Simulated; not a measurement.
input.yaml:

```yaml
crystal:
  lattice:
    - [4.0222909544, 0.0, 0.0]
    - [0.0, 4.0222909544, 0.0]
    - [0.0, 0.0, 7.7969164798]
  atoms:
    - { symbol: Gd, position: [0.5, 0.0, 0.6482265136], spin: 7.98 }
    - { symbol: Gd, position: [0.0, 0.5, 0.3517734864], spin: 7.98 }
    - { symbol: Ti, position: [0.0, 0.0, 0.0] }
    - { symbol: Ti, position: [0.5, 0.5, 0.0] }
    - { symbol: Ge, position: [0.5, 0.0, 0.2354678262] }
    - { symbol: Ge, position: [0.0, 0.5, 0.7645321738] }
basis:
  ecutwfc: 500
  ecutrho_ratio: 4
kpoints:
  mp_grid: { grid: [8, 8, 4] }
hamiltonian:
  xc: r2scan
scf:
  occupations: { method: gaussian, width: 0.05 }
output:
  forces: true
  stress: true
  eigenvalues: true
  populations: true
magnetization:
  spin_polarized: true
relax:
  f_tol: 0.01
  max_steps: 40
  cell: { stress_tol: 0.1, fix: [volume] }
```

Launched as:
```sh
dft run input.yaml --threads 4 --pin off --max-ram 8192MiB --backend cpu --events-out ev --progress --plain --runs-dir out
```

The chain of runs began from a cell as deposited in COD, expanded in volume.

Question: Before reading the output: what should come out?

Answer: Energy lowered by 0.2 meV/atom, pressure 1.8 GPa, gap on the mesh zero (metallic), site spin moments Gd 7.25; Ti -0.85 μB (r²SCAN, scalar-relativistic).

Question: About how long does the run take on 4 threads of AMD EPYC (Zen 3), on a shared host, and how much memory does it need?

Answer: About 7.8 min, with a peak of 1.5 GiB.

The output:

```
Gd: projections on atomic orbitals take those of the free atom [Kr 4d10] 4f7 5s2 5p6 5d1 6s2, of charge +0.00 (hamiltonian.pseudopotentials.projection_atoms); the dataset's partial waves leave at most 2.5e-4 of an orbital's norm unspanned inside its sphere
Pseudopotentials: kind: paw
Pseudopotential: Gd, paw, valence charge 18, recommended cutoff 500 eV (meta_gga), Gd.paw
Pseudopotential: Ti, paw, valence charge 12, recommended cutoff 500 eV (meta_gga), Ti.paw
Pseudopotential: Ge, paw, valence charge 14, recommended cutoff 500 eV (meta_gga), Ge.paw
Crystal: 6 atoms, lattice volume = 126.145 Å³
Basis set: ecut = 500 eV, 3205 PW (Γ), exchange–correlation on 120×120×240 points (64 copies of the dense FFT grid, shifted against one another)
Bands: 63, of which v1, the nominal top of the filled ones, is band 44 counted from 1 (43 counted from 0)
Symmetry: 16 space group operations
Space group: P4/nmm (ITA 129), of the structure as read, at distance tolerance 5.0e-5 Å
Magnetic group: BNS 129.411 (UNI 1071), of the structure as read, at distance tolerance 5.0e-5 Å
k-points: 45 of 256
Initial density: superposition of atomic densities (chi_scale 0.1, normalization cell, long waves kept (reshape's long-wave potential 0.16 eV rms))
Starting moments: Σ|m| = 15.96 μB on 2 of 6 sites
Initial wavefunctions: pseudopotential atomic-orbital guess
Functional: x = r2scan, c = r2scan; τ floored in thin density (d = 2e-4 eV/Å³)
```

```
SCF iter   1: F=—  HF=-32311.595616 eV  |F-HF|=—  |Δ(HF+E_count)|=         —  Δρ=4.30e-2 (↑4.30e-2 ↓3.91e-2)  dr2=2.12e1  dr2_τ=1.06e-1  dr2_m=3.53e-1  M=14.499 μB ∫|m|=14.827 μB
Mixer restart at iter 1: flushing history
SCF iter   2: F=—  HF=-32310.238591 eV  |F-HF|=—  |Δ(HF+E_count)|=    1.36e0  Δρ=1.78e-2 (↑1.57e-2 ↓1.78e-2)  dr2=1.09e0  dr2_τ=3.26e-2  dr2_m=4.74e-2  M=14.581 μB ∫|m|=15.325 μB  κ⁻¹=1.0e0(r=1)
SCF iter   3: F=—  HF=-32310.637452 eV  |F-HF|=—  |Δ(HF+E_count)|=   3.99e-1  Δρ=1.38e-2 (↑1.11e-2 ↓1.38e-2)  dr2=5.04e-1  dr2_τ=2.70e-3  dr2_m=2.10e-2  M=14.509 μB ∫|m|=15.802 μB  κ⁻¹=6.5e-3(r=2)
SCF iter   4: F=—  HF=-32311.201075 eV  |F-HF|=—  |Δ(HF+E_count)|=   5.64e-1  Δρ=8.86e-3 (↑7.06e-3 ↓8.86e-3)  dr2=2.41e-1  dr2_τ=1.77e-3  dr2_m=1.49e-2  M=14.104 μB ∫|m|=16.542 μB  κ⁻¹=1.9e-3(r=3)
SCF iter   5: F=—  HF=-32312.048885 eV  |F-HF|=—  |Δ(HF+E_count)|=         —  Δρ=1.08e-2 (↑8.16e-3 ↓1.08e-2)  dr2=1.45e-1  dr2_τ=5.05e-3  dr2_m=8.59e-2  M=13.128 μB ∫|m|=17.686 μB
Mixer restart at iter 5: flushing history
SCF iter   6: F=—  HF=-32311.764360 eV  |F-HF|=—  |Δ(HF+E_count)|=   2.85e-1  Δρ=2.10e-3 (↑1.77e-3 ↓2.10e-3)  dr2=2.04e-2  dr2_τ=4.36e-4  dr2_m=3.71e-4  M=13.183 μB ∫|m|=17.702 μB
SCF iter   7: F=—  HF=-32311.769831 eV  |F-HF|=—  |Δ(HF+E_count)|=   5.47e-3  Δρ=1.37e-3 (↑1.37e-3 ↓1.30e-3)  dr2=1.06e-2  dr2_τ=4.89e-5  dr2_m=5.76e-5  M=13.185 μB ∫|m|=17.721 μB  κ⁻¹=1.0e0(r=1)
SCF iter   8: F=—  HF=-32311.773311 eV  |F-HF|=—  |Δ(HF+E_count)|=   3.48e-3  Δρ=5.29e-4 (↑5.29e-4 ↓5.20e-4)  dr2=2.27e-3  dr2_τ=8.14e-6  dr2_m=1.29e-5  M=13.185 μB ∫|m|=17.746 μB  κ⁻¹=5.4e-2(r=2)
...
SCF 1 converged in 26 iterations: F = -32311.773710 eV  dr2 = 3.41e-8
SCF 2 converged in 14 iterations: F = -32311.773341 eV  dr2 = 1.08e-8
SCF 3 converged in 18 iterations: F = -32311.774719 eV  dr2 = 4.89e-11
...
SCF iter  14: F=—  HF=-32311.774726 eV  |F-HF|=—  |Δ(HF+E_count)|=   3.35e-9  Δρ=1.20e-7 (↑1.20e-7 ↓1.11e-7)  dr2=3.39e-11  dr2_τ=2.85e-12  dr2_m=3.43e-13  M=13.189 μB ∫|m|=17.762 μB  κ⁻¹=3.4e-3(r=4)
SCF iter  15: F=—  HF=-32311.774726 eV  |F-HF|=—  |Δ(HF+E_count)|=  2.15e-10  Δρ=7.07e-8 (↑7.07e-8 ↓6.94e-8)  dr2=1.99e-11  dr2_τ=9.14e-13  dr2_m=7.96e-14  M=13.189 μB ∫|m|=17.762 μB  κ⁻¹=5.2e-4(r=5)
SCF iter  16: F=-32311.774726 eV  HF=-32311.774726 eV  |F-HF|=1.38e-10  |Δ(HF+E_count)|=  7.28e-11  Δρ=1.69e-7 (↑8.53e-8 ↓1.69e-7)  dr2=2.11e-10  dr2_τ=1.63e-12  dr2_m=3.33e-12  M=13.189 μB ∫|m|=17.762 μB
SCF 4 converged in 16 iterations: F = -32311.774726 eV  dr2 = 2.11e-10
```

```
SCF converged after 16 iterations
Magnetization: 13.1893 μB (50.5947 up, 37.4053 down)
Absolute magnetization: 17.7636 μB (∫|ρ↑−ρ↓|, with the PAW one-centre terms)
Per-site moments (μB) at R_I (Å): [(7.24758, 1.23169), (7.24758, 1.23169), (-0.84571, 1.12484), (-0.84571, 1.12484), (-0.03728, 1.12484), (-0.03728, 1.12484)]
Free energy (F): -32311.774726 eV
E sigma→0 (E₀):  -32311.773703 eV
Entropy (-TS):   -0.002046 eV (-0.341 meV/atom)
Fermi energy:    13.164006 eV
--- Per-component energies (eV) ---
  E_band       = -543.577328
  E_kinetic    = 1582.431659
  E_local      = -9883.567070  (includes V_loc(G=0)·N_el)
  E_nonlocal   = 1421.810941
  E_hartree    = 4227.841629
  E_xc         = -781.369185
  E_vxc        = -975.687249  (∫ρ·V_xc dr)
  E_paw        = -19117.003795  (= ΣΔE_a)
  E_vpaw       = -1200.964888  (= ΣTr[D̂ρ^β])
  E_aug_tail   = 0.000215  (compensation charges beyond the density's cutoff)
  E_vtau       = 56.716142  (kinetic-family band-sum trace: ∫τ·v_τ [+ j·A + Jᵃ·Aᵃ] dr)
  E_ewald      = -9759.917278
  E_core_change = -1.999795  (= ΣΔE_core)
  E_smearing   = -0.002046  (= −TS)
--- Forces (eV/Å), atoms counted from 1 ---
  atom   1  Gd     0.00000000     0.00000000    -0.00008017
  atom   2  Gd     0.00000000     0.00000000     0.00008017
  atom   3  Ti     0.00000000     0.00000000     0.00000000
  atom   4  Ti     0.00000000     0.00000000     0.00000000
  atom   5  Ge     0.00000000     0.00000000     0.00122084
  atom   6  Ge     0.00000000     0.00000000    -0.00122084
--- Stress (GPa, compression-positive) ---
        1.813508       0.000000       0.000000
        0.000000       1.813508       0.000000
        0.000000       0.000000       1.795984
  P = ⅓ Tr σ = 1.8077 GPa (18.077 kbar)
--- Relaxed structure (3 steps of the walk, 2 accepted, 1 SCFs on fresh bases) ---
  F+E_penalty+E_count = -32311.77472616 eV   max|allowed force component| = 1.221e-3 eV/Å   (the final SCF, on the basis selected at the relaxed cell)
  cell:  # Å, volume = 126.1449 Å³
    - [4.02070, 0.0, 0.0]
    - [0.0, 4.02070, 0.0]
    - [0.0, 0.0, 7.80310]
  atoms:
    - { symbol: Gd, position: [0.5, 0.0, 0.64695] }
    - { symbol: Gd, position: [0.00000, 0.5, 0.35305] }
    - { symbol: Ti, position: [0.00000, 0.0, 0.00000] }
    - { symbol: Ti, position: [0.5, 0.5, 0.00000] }
    - { symbol: Ge, position: [0.5, 0.0, 0.23611] }
    - { symbol: Ge, position: [0.00000, 0.5, 0.76389] }
--- Löwdin populations: 6 sites ---
  site symbol       q [e]    m [muB]
     0     Gd     17.7302     7.7239
     1     Gd     17.7302     7.7239
     2     Ti     11.3995    -1.0819
     3     Ti     11.3995    -1.0819
     4     Ge     14.6978    -0.0497
     5     Ge     14.6978    -0.0497
```

Absolute energies hang on the potentials; compare differences alone.

Without a U the 4f levels of Gd lie too near the Fermi level, so their share of the states there, and what hangs on it, is overstated. Scalar-relativistic only: spin–orbit splittings of the heavy atoms' levels are missing. Site moments are of spin, integrated over atomic spheres. Only parallel moments were tried, so the real magnetic order may be another.
